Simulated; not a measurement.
Level of theory: DFT PBE, scalar-relativistic, plane waves, PAW. All cells share a 420 eV cutoff and Γ-centred k meshes spaced about 0.3 Å⁻¹ or finer (0.25 for metals, 2π included). No spin polarisation in the final relaxations.

All energies are static (0 K, no zero-point motion). All come from trial cells, and lower structures may exist.

**Question.** Order these relaxed structures of AlN by energy, lowest first, with the energy over the lowest of them.
A.

```
Al N
1.0
     0.00000    2.03526    2.03526
     2.03526    0.00000    2.03526
     2.03526    2.03526    0.00000
Al N
1 1
Direct
  0.00000 0.00000 0.00000
  0.50000 0.50000 0.50000
```

B.

```
Al N
1.0
     5.62121    0.00000    0.00000
     0.00000    5.62121    0.00000
     0.00000    0.00000    2.99090
Al N
4 4
Cartesian
  2.2471 4.6795 1.2286
  3.3741 0.9417 2.7241
  0.9417 2.2471 0.4809
  4.6795 3.3741 1.9763
  3.5010 4.6572 2.6743
  2.1202 0.9640 1.1789
  0.9640 3.5010 1.9266
  4.6572 2.1202 0.4312
```

C.

```
Al N
1.0
     0.00000    2.20162    2.20162
     2.20162    0.00000    2.20162
     2.20162    2.20162    0.00000
Al N
1 1
Direct
  0.00000 0.00000 0.00000
  0.25000 0.25000 0.25000
```

**Answer.** C (0 meV/atom), A (147 meV/atom), B (379 meV/atom). Forms: C zinc blende type, F-43m; A rock salt type, Fm-3m; B P4_3. Counting N atoms around Al (those within 1.25 times the shortest such distance or 1.15 times the sum of covalent radii): C has Al 4; A has Al 6; B has Al 4.

With atoms moved at random, F-43m came back. Without a clear test, and held by symmetry: Fm-3m and P4_3. The Fm-3m cell has the structure into which a cell from COD that may be a prediction relaxes. Some candidate types were left out of the draw beforehand, so a known form may be missing.

Cost: 8 of the runs behind this (inputs of 2 to 8 atoms; 1 unconverged or failed) lasted 1.5 to 43 s of wall time each (median 4 s), on one thread of Arm Neoverse V1. Launch command: `dft run input.yaml --threads 1 --pin off --max-ram 2560MiB --backend cpu --events-out ev --progress --plain --runs-dir out`. The hosts were shared, and the program was a development build.
